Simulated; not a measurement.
**LiPd under pressure**

These are results of an electronic-structure code, DFT PBE, scalar-relativistic, plane waves, PAW, not measurements. (420 eV cutoff, 18×18×10 k-mesh, Gaussian smearing of 0.10 eV, no spin polarisation)

The relaxed crystal:

```xyz
2
Lattice="2.7983 0.0000 0.0000 -1.3991 2.4234 0.0000 0.0000 0.0000 4.1624" Properties=species:S:1:pos:R:3 pbc="T T T"
Li    1.3991    0.8078    0.0000
Pd    0.0000    0.0000    2.0812
```

Cell and atoms are relaxed at each pressure within the symmetry of the start, at zero temperature, so transitions that lower the symmetry aren't seen. The k-mesh given is that at zero pressure and may differ at others. a, b and c are the lengths of the cell vectors above.

```csv
P (GPa),V (Å³/atom),V/V0,a (Å),b (Å),c (Å)
-3,14.73,1.043,2.831,2.831,4.245
0,14.11,1.000,2.798,2.798,4.162
3,13.62,0.965,2.772,2.772,4.092
8,12.97,0.919,2.738,2.738,3.995
15,12.26,0.869,2.702,2.702,3.877
30,11.19,0.793,2.647,2.647,3.688
60,9.88,0.700,2.582,2.582,3.422
```

Q: What bulk modulus and pressure derivative fit these points?

A: A third-order Birch–Murnaghan fit gives B0 = 79 GPa and B0' = 4.2.

Q: Which cell vector or vectors give way most up to 60 GPa?

A: c: the changes are a -7.7 %, b -7.7 %, c -17.8 %.

Run times: 7 of the runs behind this (inputs of 2 atoms) took 22 to 45 s of wall time each (median 32 s), on one thread of Intel Xeon 6975P-C (Granite Rapids), where recorded. Among them: PBE cell relaxation, 22 s. Some hosts were shared, and the program was a development build.
